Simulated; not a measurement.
## MgSe: the effect of functional

Crystal: MgSe.

```
CELL_PARAMETERS angstrom
0.00000 2.77895 2.77895
2.77895 0.00000 2.77895
2.77895 2.77895 0.00000
ATOMIC_POSITIONS crystal
Se 0.50000 0.50000 0.50000
Mg 0.00000 0.00000 0.00000
```

The cell isn't the ideal one: volume scaled by 1.06.

Alike in all runs:

| Quantity | Value |
| --- | --- |
| Program | unnamed code |
| Task | single point |
| Potentials or basis | all-electron LAPW, scalar-relativistic |
| Basis error allowed | 0.001 eV/atom |
| k mesh | 8 × 8 × 8 |
| Occupations | fermi-dirac, width 0.05 eV |
| Spin | no spin polarisation |

```tsv
functional	cutoff	gap on the mesh (eV)	pressure (GPa)
LDA	182 eV (chosen from the basis error)	?	?
PBEsol	182 eV (chosen from the basis error)	1.68	-3.4
r2SCAN	181 eV (chosen from the basis error)	2.40	-2.8
```

Task: What does the run with functional LDA give?

Result: gap on the mesh 1.57 eV; pressure -5.2 GPa.

A k mesh can miss the band edges.

Wall time of the runs with 2 atoms in the input: LDA single point, 1.4 s; PBEsol single point, 1.4 s; r2SCAN single point, 2 s. They ran on one thread of AMD EPYC 9R45 (Zen 5). This isn't a like-for-like benchmark. The hosts were shared with other jobs. The program was a development build.
